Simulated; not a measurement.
Write the native input for the program that does the following.

```
Task                : projected density of states
Functional          : LDA
Potentials or basis : built-in PAW earlier set
Cutoff              : 710 eV
Density cutoff      : 3550 eV
k mesh              : 11 × 11 × 11
Occupations         : fermi-dirac, width 0.05 eV
Spin                : no spin polarisation
```

Pa:

```
Pa
1.0
    -1.96250    1.96250    1.61900
     1.96250   -1.96250    1.61900
     1.96250    1.96250   -1.61900
Pa
1
Direct
  0.00000 0.00000 0.00000
```

The input as run:

input.yaml

```yaml
crystal:
  lattice: { a: 3.925, b: 3.925, c: 3.238, alpha: 90.0, beta: 90.0, gamma: 90.0 }
  space_group: 139
  reduce_to_primitive: true
  atoms:
    - { symbol: Pa, wyckoff: "2a", position: [0.0, 0.0, 0.0] }
hamiltonian:
  xc: lda
  pseudopotentials: { kind: paw, level: accurate }
kpoints:
  mp_grid: { grid: [11, 11, 11] }
scf:
  occupations: { method: fermi_dirac, width: 0.05 }
  n_extra_bands: 6
output:
  forces: true
  stress: true
  eigenvalues: true
  dos: { projected: true, de: 0.05, nscf_kmesh: { grid: [17, 17, 17] } }
  write_density: true
  write_potential: true
  elf: true
  volumetric_format: npy
```

Potentials or basis: built-in PAW earlier set.

Command:

```sh
$ dft run input.yaml --threads 2 --pin off --max-ram 5120MiB --backend cpu --events-out ev --progress --plain --runs-dir out
```

Results of the run:

```
Pressure                             : -8.0 GPa
Band gap on the k mesh               : none (metal or under the smearing width)
Density of states at the Fermi level : 2.66 states/eV per cell
```

Caveat: spin-orbit coupling is left out, which moves the levels of the heavy elements; the PAW data sets come from PBE, with cores solved anew for the run's functional, which leaves a small shift of forces and pressure.

Wall time 11 s on 2 threads of Arm Neoverse V1, on a shared host, peak memory 0.5 GiB.
